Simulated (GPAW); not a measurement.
Write a Python script for GPAW 26.7.0 that does the following.

```
Task                : single point
Functional          : PBE
Potentials or basis : GPAW PAW data sets (gpaw-data 1.2.1)
Cutoff              : 600 eV
Basis               : pw
k mesh              : 10 × 10 × 6
Occupations         : fermi-dirac, width 0.05 eV
Spin                : no spin polarisation
Maxiter             : 150
```

The structure of TiAu lies in TiAu.cif:

```cif
data_TiAu
_cell_length_a 2.98647593
_cell_length_b 2.98647593
_cell_length_c 4.55401800
_cell_angle_alpha 90.00000000
_cell_angle_beta 90.00000000
_cell_angle_gamma 120.00000000
_space_group_name_H-M_alt 'P1'
_space_group_name_Hall 'P 1'
_space_group_IT_number 1
loop_
_space_group_symop_operation_xyz
'x,y,z'
loop_
_atom_site_label
_atom_site_type_symbol
_atom_site_symmetry_multiplicity
_atom_site_Wyckoff_symbol
_atom_site_fract_x
_atom_site_fract_y
_atom_site_fract_z
_atom_site_occupancy
Au1 Au 1 a 0.3333333333 0.6666666667 0.5000000000 1
Ti1 Ti 1 a 0.0000000000 0.0000000000 0.0000000000 1
```

Measurements of this composition are mostly on another form, of space group No. 51.

These files were run (other wordings do the same):

run.py

```python
from ase.io import read
from gpaw import PW
from gpaw.dft import DFT

atoms = read('TiAu.cif')

dft = DFT(atoms,
          mode=PW(600),
          xc='PBE',
          kpts={'size': (10, 10, 6), 'gamma': True},
          occupations={'name': 'fermi-dirac', 'width': 0.05},
          nbands=24,
          convergence={'density': 1e-05, 'energy': 1e-05},
          maxiter=150,
          txt='gpaw.txt')
print(f'Energy: {dft.calculate_energy():.6f} eV')
print('Forces (eV/A):')
print(dft.calculate_forces().round(4))
print('Stress (eV/A^3):', dft.calculate_stress().round(6))
dft.write_gpw_file('gs.gpw')
```

Potentials or basis: GPAW PAW data sets (gpaw-data 1.2.1), pw.

Run with:

```sh
$ OMP_NUM_THREADS=1 python run.py
```

It gave:

The pressure is -0.7 GPa. The band gap on the k mesh is none (metal or under the smearing width).

Caveat: with these Cu and Au data sets, volumes or pressures lay over 1.5 % or 2 GPa off other programs in two to four cells of ten.

It took 23 s on 1 thread of INTEL(R) XEON(R) PLATINUM 8581C CPU @ 2.10GHz (Emerald Rapids) (shared host), peak memory 0.18 GiB.
